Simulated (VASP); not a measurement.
The system is TaF3.

```
Ta F
1.0
     3.90120    0.00000    0.00000
     0.00000    3.90120    0.00000
     0.00000    0.00000    3.90120
Ta F
1 3
Direct
  0.00000 0.00000 0.00000
  0.00000 0.00000 0.50000
  0.00000 0.50000 0.00000
  0.50000 0.00000 0.00000
```

| Item | Value |
| --- | --- |
| Program | VASP 6.6.1 |
| Task | single point |
| Functional | r2SCAN |
| Potentials or basis | VASP PAW PBE potentials, release 64 (Ta_pv, F) |
| Cutoff | 900 eV |
| k mesh | 7 × 7 × 7 |
| Occupations | gaussian, width 0.02 eV |
| Spin | no spin polarisation |

On this cell: pressure 23.6 GPa; largest force zero by symmetry; band gap on the k mesh none (metal or under the smearing width).

The same run follows on a disturbed copy (grid = ENCUT=900 k=7x7x7 ISMEAR=0 SIGMA=0.02 PREC=Accurate EDIFF=1e-08 LREAL=False ADDGRID=False LASPH=True; atoms moved at random, drawn with an rms of 0.1 Å):

```
Ta F
1.0
     3.90120    0.00000    0.00000
     0.00000    3.90120    0.00000
     0.00000    0.00000    3.90120
Ta F
1 3
Direct
  0.98581 0.98425 0.99598
  0.97795 0.02815 0.51662
  0.97459 0.51128 0.98666
  0.52322 0.99245 0.00724
```

Question: What changes?

Answer: The energy (extrapolated to zero smearing) moves by +193.9 meV/atom; pressure 29.0 GPa; largest force 7.640 eV/Å; band gap on the k mesh none (metal or under the smearing width).

Forces on the atoms (eV/Å):
```
Ta   5.606  4.366  2.809
F    0.080 -0.344 -2.885
F    0.094 -3.979  0.121
F   -5.780 -0.043 -0.045
```

Stress tensor (GPa, compression positive):
```
32.62 -0.02 -0.64
-0.02 28.31 -0.71
-0.64 -0.71 26.17
```

Caveats: so large a pressure means that the cell lies far from this level's equilibrium, or that cutoff or potentials fall short (some runs); the potentials were made for another functional, which shifts forces and pressure (some runs); the PAW data sets were made with another functional, which shifts forces and pressure a little (some runs).

Time and hardware: of two timed runs behind this (r2SCAN single point; inputs of 4 atoms), the shorter took 6.6 min of wall time and the longer 45 min, on one MPI rank of Intel Xeon Platinum 8259CL (Skylake/Cascade Lake). Launch command: `mpirun -np 1 vasp_std > vasp.out`. The hosts were shared with other jobs, which can slow a run.
